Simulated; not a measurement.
# BaF2 (Frankdicksonite) (Fm-3m): single point with PBE

Aim: the single point of BaF2 (Frankdicksonite) with PBE.

Everything below comes from runs of the program. Logs are shortened: lines on timing, memory, paths and dates and some standing lists are left out, and cuts for length are marked.

## Step 1: Starting point

It takes space group Fm-3m (No. 225, cubic). The conventional cell has a = 6.200 Å, b = 6.200 Å, c = 6.200 Å, α = 90.00°, β = 90.00°, γ = 90.00°. Ba (site symmetry m-3m) has 8 F at 2.68 Å as nearest neighbours. F (site symmetry -43m) has 4 Ba at 2.68 Å as nearest neighbours.

## Step 2: Single point, PBE

The input, input.yaml:

```yaml
crystal:
  lattice:
    - [0.0, 3.10005, 3.10005]
    - [3.10005, 0.0, 3.10005]
    - [3.10005, 3.10005, 0.0]
  atoms:
    - { symbol: Ba, position: [0.0, 0.0, 0.0] }
    - { symbol: F, position: [0.75, 0.75, 0.75] }
    - { symbol: F, position: [0.25, 0.25, 0.25] }
hamiltonian:
  xc: pbe
  pseudopotentials: { kind: paw }
kpoints:
  mp_grid: { grid: [8, 8, 8] }
scf:
  occupations: { method: gaussian, width: 0.015 }
output:
  forces: true
  stress: true
  eigenvalues: true
  write_density: true
  write_potential: true
  elf: true
  volumetric_format: npy
```

Potentials or basis: built-in PAW.

Command:

```sh
> dft run input.yaml --threads 2 --pin off --max-ram 5632MiB --backend cpu --events-out ev --progress --plain --runs-dir out
```

The program printed:

```text
Warning: RAYON_NUM_THREADS=2 ignored (pool sized by the plan → 2); use --threads N
Engine: dft, aarch64-unknown-linux-gnu
Pseudopotentials: kind: paw
Pseudopotential: Ba, paw, valence charge 10, recommended cutoff 420 eV (normal), Ba.paw
Pseudopotential: F, paw, valence charge 7, recommended cutoff 420 eV (normal), F.paw
Functional definition: PBE
  parameter kappa = 0.804
  parameter beta = 0.06672455060314922
  exchange = pbe_x(kappa = kappa, mu = beta*pi^2/3)
  correlation = pbe_c(beta = beta)
Crystal: 3 atoms, lattice volume = 59.585 Å³
Basis set: ecut = 420 eV, 1211 PW (Γ), exchange–correlation on 60×60×60 points (8 copies of the dense FFT grid, shifted against one another)
Bands: 16, of which v1, the nominal top of the filled ones, is band 12 counted from 1 (11 counted from 0)
Symmetry: 48 space group operations
Space group: Fm-3m (ITA 225), of the structure as read, at distance tolerance 3.9e-5 Å
k-points: 29 of 512
Non-local potential: Ba, projectors of the file, l = 0: 3, l = 1: 2, l = 2: 2, l = 3: 2
Non-local potential: F, projectors of the file, l = 0: 2, l = 1: 2, l = 2: 1
PAW form: soft (Blöchl's): semilocal exchange-correlation on the pseudo side does not see the compensation charge
PAW one-centre angular grid: Ba, 194 points (default); XC on 64 Gauss nodes
PAW one-centre angular grid: F, 110 points (default); XC on 64 Gauss nodes
Initial density: superposition of atomic densities (neutral atoms: chi_scale 0, normalization atom), corrected by the library's trained network
Initial wavefunctions: pseudopotential atomic-orbital guess
Functional: x = pbe(κ = 0.804, μ = 0.2195149727645171), c = pbe(β = 0.06672455060314922)
SCF iter   1: F=—  HF=-7572.403601 eV  |F-HF|=—  |Δ(HF+E_count)|=         —  Δρ=6.47e-4  dr2=2.08e-4  ethr=1.77e-3  ⟨swp⟩=8.0  Hψ=3282  notcnv=0
preconditioner: auto → none  [insulator: Δε(μ)=6.823 eV  Ē_g=16.739 eV  σ=0.015 eV  W_gap=1.00  n_scr=14 (ndim 8)  ℏωp=23.6 eV  f_vac=0.138  D(μ)=0.00/eV (n_scr^D=0)  ε∞_Penn≈3.0]
SCF iter   2: F=—  HF=-7572.404207 eV  |F-HF|=—  |Δ(HF+E_count)|=   6.06e-4  Δρ=9.59e-4  dr2=3.72e-4  ethr=8.68e-7  ⟨swp⟩=2.4  Hψ=1182  notcnv=0
SCF iter   3: F=—  HF=-7572.404161 eV  |F-HF|=—  |Δ(HF+E_count)|=   4.64e-5  Δρ=2.60e-4  dr2=2.82e-5  ethr=8.68e-7  ⟨swp⟩=2.0  Hψ=670  notcnv=0
SCF iter   4: F=—  HF=-7572.404333 eV  |F-HF|=—  |Δ(HF+E_count)|=   1.72e-4  Δρ=1.60e-4  dr2=1.32e-5  ethr=1.17e-7  ⟨swp⟩=2.3  Hψ=876  notcnv=0
SCF iter   5: F=—  HF=-7572.404330 eV  |F-HF|=—  |Δ(HF+E_count)|=   2.11e-6  Δρ=6.99e-5  dr2=2.36e-6  ethr=5.51e-8  ⟨swp⟩=2.5  Hψ=626  notcnv=0
SCF iter   6: F=—  HF=-7572.404330 eV  |F-HF|=—  |Δ(HF+E_count)|=   4.57e-7  Δρ=2.80e-5  dr2=4.04e-7  ethr=9.82e-9  ⟨swp⟩=2.4  Hψ=596  notcnv=0
SCF iter   7: F=-7572.404330 eV  HF=-7572.404330 eV  |F-HF|=2.58e-8  |Δ(HF+E_count)|=   1.02e-7  Δρ=7.42e-6  dr2=2.89e-8  ethr=4.17e-10  ⟨swp⟩=6.1  Hψ=2976  notcnv=0
SCF 1 converged in 7 iterations: F = -7572.404330 eV  dr2 = 2.89e-8
SCF converged after 7 iterations
Free energy (F): -7572.404330 eV
Harris-Foulkes:  -7572.404330 eV  (|F-HF|=2.58e-8)
Internal energy: -7572.404330 eV  (E = F + TS)
E sigma→0 (E₀):  -7572.404330 eV
Fermi energy:    6.544565 eV
--- Per-component energies (eV) ---
  E_band       = -101.601538
  E_kinetic    = 583.814707
  E_local      = -1550.071289  (includes V_loc(G=0)·N_el)
  E_nonlocal   = 203.534822
  E_hartree    = 585.980843
  E_xc         = -330.125423
  E_vxc        = -343.236794  (∫ρ·V_xc dr)
  E_paw        = -5626.601115  (= ΣΔE_a)
  E_vpaw       = -167.601897  (= ΣTr[D̂ρ^β])
  E_aug_tail   = 0.004137  (compensation charges beyond the density's cutoff)
  E_ewald      = -1438.941011
  E_smearing   = -0.000000  (= −TS)
  E_closure    = -0.000000  (closes the sum)
  Σ components = -7572.404330   (vs F -7572.404330, Δ=0.00e0)
--- Forces (eV/Å), atoms counted from 1 ---
  atom   1  Ba    -0.00000000     0.00000000    -0.00000000
  atom   2  F     -0.00000000    -0.00000000     0.00000000
  atom   3  F      0.00000000    -0.00000000     0.00000000
  max |Σ_I F_I| component: 1.39e-17 eV/Å
--- Stress (GPa, compression-positive) ---
        1.270973      -0.000000       0.000000
       -0.000000       1.270973       0.000000
        0.000000       0.000000       1.270973
  P = ⅓ Tr σ = 1.2710 GPa (12.710 kbar)
--- Band table (eV; the first three rows and the last of 29) ---
  k-point 0: bands = ["-19.8485", "-15.8025", "-15.7356", "-4.6842", "-4.6842", "-4.6842", "1.6532", "1.6532", "1.6532", "3.0331", "3.0331", "3.0331", "9.9594", "12.3997", "12.3997", "14.5874"]
  k-point 1: bands = ["-19.8185", "-15.8171", "-15.7734", "-4.7133", "-4.7088", "-4.7088", "1.7187", "1.7187", "1.8140", "2.9285", "3.0134", "3.0134", "10.3105", "12.3817", "12.3817", "14.3813"]
  k-point 2: bands = ["-19.7433", "-15.8893", "-15.8306", "-4.7767", "-4.7668", "-4.7668", "1.8690", "1.8690", "2.2019", "2.7150", "2.9755", "2.9755", "11.1126", "12.3628", "12.3628", "13.9207"]
  k-point 28: bands = ["-19.5517", "-16.0191", "-16.0191", "-5.0972", "-4.8022", "-4.8022", "1.9189", "2.5314", "2.7816", "2.7816", "2.8289", "2.9158", "10.7074", "12.9763", "13.0767", "13.0767"]
```

Run time: 1 s. Hardware: 2 threads of Arm Neoverse V2, shared host; peak memory 0.33 GiB.

What came out:

```yaml
Free_energy: -7572.4043 eV
Pressure: 1.3 GPa
Band_gap_on_the_k_mesh: 6.83 eV, indirect (least direct gap 6.93 eV)
```

Caveat: the pressure holds a Pulay correction of +0.4 GPa for the finite cutoff; spin-orbit coupling is left out, which moves the levels of the heavy elements. A k mesh can miss the band edges.
